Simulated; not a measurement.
# HfTe2 (P-3m1): further runs

The runs below take HfTe2 through single point, relaxation of cell and atoms, with PBE, BLYP+D3(BJ), BLYP+D4.

Everything below comes from runs of the program. Logs are shortened: lines on timing, memory, paths and dates and some standing lists are left out, and cuts for length are marked.

## 1. The structure

The structure is trigonal, space group P-3m1 (No. 164). The conventional cell has a = 3.992 Å, b = 3.992 Å, c = 7.032 Å, α = 90.00°, β = 90.00°, γ = 120.00°. Hf (site symmetry -3m) has 6 Te at 2.89 Å as nearest neighbours. Te (site symmetry 3m) is surrounded by 3 Hf at 2.89 Å.

The cell is a database's computed one.

## 2. Single point, PBE

File input.yaml:

```yaml
crystal:
  lattice:
    - [3.9924001523, 0.0, 0.0]
    - [-1.9962000762, 3.457519954, 0.0]
    - [0.0, 0.0, 7.03236271]
  atoms:
    - { symbol: Hf, position: [0.0, 0.0, 0.0] }
    - { symbol: Te, position: [0.6666666667, 0.3333333333, 0.75269935] }
    - { symbol: Te, position: [0.3333333333, 0.6666666667, 0.24730065] }
hamiltonian:
  xc: pbe
  pseudopotentials: { kind: paw }
kpoints:
  mp_grid: { grid: [8, 8, 4] }
scf:
  occupations: { method: gaussian, width: 0.015 }
output:
  forces: true
  stress: true
  eigenvalues: true
  write_density: true
  write_potential: true
  elf: true
  volumetric_format: npy
```

Potentials or basis: built-in PAW.

Run with:

```bash
$ dft run input.yaml --threads 2 --pin off --max-ram 5632MiB --backend cpu --events-out ev --progress --plain --runs-dir out
```

Log:

```text
Warning: RAYON_NUM_THREADS=2 ignored (pool sized by the plan → 2); use --threads N
Engine: dft, x86_64-unknown-linux-gnu
Pseudopotentials: kind: paw
Pseudopotential: Hf, paw, valence charge 26, recommended cutoff 420 eV (normal), Hf.paw
Pseudopotential: Te, paw, valence charge 16, recommended cutoff 420 eV (normal), Te.paw
Functional definition: PBE
  parameter kappa = 0.804
  parameter beta = 0.06672455060314922
  exchange = pbe_x(kappa = kappa, mu = beta*pi^2/3)
  correlation = pbe_c(beta = beta)
Crystal: 3 atoms, lattice volume = 97.073 Å³
Basis set: ecut = 420 eV, 1943 PW (Γ), exchange–correlation on 54×54×96 points (8 copies of the dense FFT grid, shifted against one another)
Bands: 35, of which v1, the nominal top of the filled ones, is band 29 counted from 1 (28 counted from 0)
Symmetry: 12 space group operations
Space group: P-3m1 (ITA 164), of the structure as read, at distance tolerance 4.6e-5 Å
k-points: 35 of 256
Non-local potential: Hf, projectors of the file, l = 0: 3, l = 1: 2, l = 2: 2, l = 3: 3
Non-local potential: Te, projectors of the file, l = 0: 2, l = 1: 2, l = 2: 2, l = 3: 2
PAW form: soft (Blöchl's): semilocal exchange-correlation on the pseudo side does not see the compensation charge
PAW one-centre angular grid: Hf, 590 points (default); XC on 64 Gauss nodes
PAW one-centre angular grid: Te, 590 points (default); XC on 64 Gauss nodes
Initial density: superposition of atomic densities (neutral atoms: chi_scale 0, normalization atom), corrected by the library's trained network
Initial wavefunctions: pseudopotential atomic-orbital guess
Functional: x = pbe(κ = 0.804, μ = 0.2195149727645171), c = pbe(β = 0.06672455060314922)
SCF iter   1: F=—  HF=-29683.746037 eV  |F-HF|=—  |Δ(HF+E_count)|=         —  Δρ=1.20e-3  dr2=1.19e-3  ethr=1.77e-3  ⟨swp⟩=6.3  Hψ=4826  notcnv=0
preconditioner: auto → LDOS  [insulator: Δε(μ)=0.123 eV  Ē_g=11.450 eV  σ=0.015 eV  W_gap=0.54  n_scr=22 (ndim 8)  ℏωp=20.6 eV  f_vac=0.110  D(μ)=4.12/eV (n_scr^D=36)  ε∞_Penn≈4.3  β→1.0]
SCF iter   2: F=—  HF=-29683.746718 eV  |F-HF|=—  |Δ(HF+E_count)|=   6.80e-4  Δρ=4.62e-4  dr2=3.58e-4  ethr=2.05e-6  ⟨swp⟩=2.9  Hψ=2759  notcnv=0  defer=50
SCF iter   3: F=—  HF=-29683.746689 eV  |F-HF|=—  |Δ(HF+E_count)|=   2.81e-5  Δρ=2.52e-4  dr2=7.73e-5  ethr=6.18e-7  ⟨swp⟩=2.0  Hψ=2161  notcnv=0  defer=50
SCF iter   4: F=—  HF=-29683.746665 eV  |F-HF|=—  |Δ(HF+E_count)|=   2.40e-5  Δρ=8.16e-5  dr2=8.96e-6  ethr=1.33e-7  ⟨swp⟩=2.0  Hψ=2151  notcnv=0  defer=50
SCF iter   5: F=—  HF=-29683.746666 eV  |F-HF|=—  |Δ(HF+E_count)|=   2.44e-7  Δρ=3.48e-5  dr2=1.65e-6  ethr=1.55e-8  ⟨swp⟩=2.3  Hψ=1672  notcnv=0  defer=50
SCF iter   6: F=—  HF=-29683.746666 eV  |F-HF|=—  |Δ(HF+E_count)|=   3.50e-8  Δρ=1.29e-5  dr2=4.79e-7  ethr=2.84e-9  ⟨swp⟩=2.0  Hψ=2153  notcnv=0  defer=50
SCF iter   7: F=-29683.746666 eV  HF=-29683.746666 eV  |F-HF|=7.23e-9  |Δ(HF+E_count)|=   9.03e-8  Δρ=3.08e-6  dr2=1.95e-8  ethr=1.72e-10  ⟨swp⟩=11.1  Hψ=8571  notcnv=0
SCF 1 converged in 7 iterations: F = -29683.746666 eV  dr2 = 1.95e-8
SCF converged after 7 iterations
Free energy (F): -29683.746666 eV
Harris-Foulkes:  -29683.746666 eV  (|F-HF|=7.23e-9)
Internal energy: -29683.746196 eV  (E = F + TS)
E sigma→0 (E₀):  -29683.746431 eV
Entropy (-TS):   -0.000469 eV (-0.156 meV/atom)
Fermi energy:    10.236905 eV
--- Per-component energies (eV) ---
  E_band       = -707.400353
  E_kinetic    = 781.271240
  E_local      = -10685.152448  (includes V_loc(G=0)·N_el)
  E_nonlocal   = -1864.480903
  E_hartree    = 5434.527280
  E_xc         = -547.576027
  E_vxc        = -473.139487  (∫ρ·V_xc dr)
  E_paw        = -16251.606730  (= ΣΔE_a)
  E_vpaw       = 665.058688  (= ΣTr[D̂ρ^β])
  E_aug_tail   = -0.000359  (compensation charges beyond the density's cutoff)
  E_ewald      = -6550.728250
  E_smearing   = -0.000469  (= −TS)
  E_closure    = -0.000000  (closes the sum)
  Σ components = -29683.746666   (vs F -29683.746666, Δ=0.00e0)
--- Forces (eV/Å), atoms counted from 1 ---
  atom   1  Hf     0.00000000     0.00000000     0.00000000
  atom   2  Te     0.00000000    -0.00000000    -0.22319906
  atom   3  Te    -0.00000000     0.00000000     0.22319906
  max |Σ_I F_I| component: 2.31e-18 eV/Å
--- Stress (GPa, compression-positive) ---
        0.272986      -0.000000      -0.000000
       -0.000000       0.272986       0.000000
       -0.000000       0.000000       1.483812
  P = ⅓ Tr σ = 0.6766 GPa (6.766 kbar)
--- Band table (eV; the first three rows and the last of 35) ---
  k-point 0: bands = ["-52.7635", "-26.1965", "-26.1965", "-26.1931", "-26.1931", "-26.1750", "-26.1750", "-26.1740", "-26.1740", "-26.1644", "-26.1634", "-21.3771", "-21.3694", "-21.3694", "-2.7564", "-2.7357", "-2.7338", "-2.7218", "-2.7218", "-2.7163", "-2.7163", "-1.8825", "-0.5884", "5.2446", "7.9874", "7.9874", "9.9572", "10.4860", "10.4860", "11.0491", "11.0691", "11.0691", "14.1743", "14.1743", "14.3333"]
  k-point 1: bands = ["-52.7635", "-26.1966", "-26.1966", "-26.1929", "-26.1929", "-26.1749", "-26.1749", "-26.1740", "-26.1740", "-26.1642", "-26.1635", "-21.3771", "-21.3694", "-21.3694", "-2.7566", "-2.7361", "-2.7338", "-2.7218", "-2.7218", "-2.7163", "-2.7163", "-1.8020", "-0.7321", "5.6447", "8.0044", "8.0044", "8.9443", "10.4200", "10.4200", "11.0625", "11.0625", "11.3939", "14.3283", "14.3283", "14.6411"]
  k-point 2: bands = ["-52.7635", "-26.1968", "-26.1968", "-26.1927", "-26.1927", "-26.1748", "-26.1748", "-26.1741", "-26.1741", "-26.1640", "-26.1638", "-21.3771", "-21.3694", "-21.3694", "-2.7569", "-2.7364", "-2.7338", "-2.7218", "-2.7218", "-2.7163", "-2.7163", "-1.6977", "-0.8963", "6.2452", "7.9946", "8.0218", "8.0218", "10.3562", "10.3562", "11.0556", "11.0556", "11.5196", "14.4932", "14.4932", "14.7744"]
  k-point 34: bands = ["-52.7620", "-26.1960", "-26.1926", "-26.1915", "-26.1908", "-26.1759", "-26.1758", "-26.1745", "-26.1741", "-26.1613", "-26.1611", "-21.4242", "-21.4053", "-21.3546", "-2.7469", "-2.7435", "-2.7265", "-2.7239", "-2.7228", "-2.7197", "-2.7160", "-0.3722", "-0.2680", "5.7350", "6.3954", "6.8239", "7.5134", "8.0861", "8.3220", "11.3695", "12.1315", "12.2536", "13.9094", "14.8085", "15.6221"]
```

Run time: 4.4 s. Hardware: 2 threads of Intel Xeon at 2.70GHz, shared host; peak memory 0.47 GiB.

What came out:

- Free energy: -29683.7467 eV
- Pressure: 0.7 GPa
- Largest force: 0.223 eV/Å
- Band gap on the k mesh: none (metal or under the smearing width)

Forces in eV/Å, atoms in the order of the input:
```
Hf   0.000  0.000  0.000
Te   0.000  0.000 -0.223
Te   0.000  0.000  0.223
```

Caveat: this functional lacks dispersion, which binds the layers, so the pressure and a relaxed spacing across them are unreliable. The run has no spin-orbit coupling, so splittings on Hf, Te are missing.

(Continued in part 2 of 2.)
